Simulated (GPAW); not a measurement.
Runs of GPAW 26.7.0 on HfS2. It takes space group P-3m1 (No. 164, trigonal). The conventional cell has a = 3.640 Å, b = 3.640 Å, c = 6.056 Å, α = 90.00°, β = 90.00°, γ = 120.00°. Hf (site symmetry -3m) is surrounded by 6 S at 2.54 Å. S (site symmetry 3m) is surrounded by 3 Hf at 2.54 Å. The cell is a database's computed one.

```tsv
task	level	potentials or basis	spin	cell	k mesh	smearing	band path	band points	spin axis theta (degrees)	spin axis phi (degrees)	soc after scf	gap on the mesh (eV)	pressure (GPa)	relaxed volume (Å³/atom)	largest force (eV/Å)
band structure	PBE	GPAW PAW data sets (gpaw-data 1.2.1), pw	SOC, no magnetisation	as given	6 × 6 × 4	fermi-dirac 0.05 eV	GMKGALHA,LM,KH	80	90	0	second variation	1.13	(a)	-	0.24
relaxation of cell and atoms	LDA	the program's PAW data sets (release 1.2.1) made for this functional, pw	off	relaxed	8 × 8 × 5	fermi-dirac 0.05 eV	-	-	-	-	-	0.63	-0.1	20.74	0.01
band structure	PBEsol	PAW data sets generated in the run's folder for this functional, pw	off	as given	8 × 8 × 5	fermi-dirac 0.05 eV	GMKGALHA,LM,KH	80	-	-	-	1.12	-1.3	-	(c)
band structure	LDA	the program's PAW data sets (release 1.2.1) made for this functional, pw	off	as given	8 × 8 × 5	fermi-dirac 0.05 eV	GMKGALHA,LM,KH	60	-	-	-	1.06	-3.9	-	0.20
band structure	PBE	GPAW PAW data sets (gpaw-data 1.2.1), pw	off	as given	8 × 8 × 5	fermi-dirac 0.05 eV	GMKGALHA,LM,KH	60	-	-	-	1.21	2.0	-	0.24
single point	PBE	GPAW PAW data sets (gpaw-data 1.2.1), pw	off	as given	8 × 8 × 5	gaussian 0.011 eV	-	-	-	-	-	1.21	2.0	-	0.24
relaxation of cell and atoms	PBEsol	PAW data sets generated in the run's folder for this functional, pw	off	relaxed	8 × 8 × 5	fermi-dirac 0.05 eV	-	-	-	-	-	0.96	0.0	(d)	-
relaxation of cell and atoms	PBE	GPAW PAW data sets (gpaw-data 1.2.1), pw	off	relaxed	8 × 8 × 5	fermi-dirac 0.05 eV	-	-	-	-	-	1.27	0.0	(b)	0.01
```

Alike in all rows: cutoff (eV) 600.

Q: Estimate the missing entries.

A: (a) 2.1; (b) 26.03; (c) 0.02; (d) 22.13.

Caveats: spin-orbit coupling is left out, which moves the levels of the heavy elements (some runs); this functional lacks dispersion, which binds the layers, so the pressure and a relaxed spacing across them are unreliable (some runs); an odd mesh through Γ misses points on the zone boundary, where band edges often lie (some runs); the real-space grid changes only in steps as the cell moves (some runs); spin-orbit coupling was added after a scalar SCF, so levels and gaps hold it while energy, forces, pressure and moments don't (some runs); this program's spin-orbit splittings come out too wide for heavy elements (some runs).

A k mesh can miss the band edges, and rows without SOC leave out spin-orbit coupling on Hf.

Wall times with 3 atoms in the input: PBE single point, 36 s; LDA band structure, 76 s; PBE band structure (2 runs), 79 s each; PBEsol band structure, 93 s; LDA cell relaxation, 5.4 min; PBEsol cell relaxation, 6.9 min; PBE cell relaxation, 7 min. They ran on one thread of Arm Neoverse V2. This isn't a like-for-like benchmark. The hosts were shared with other jobs.
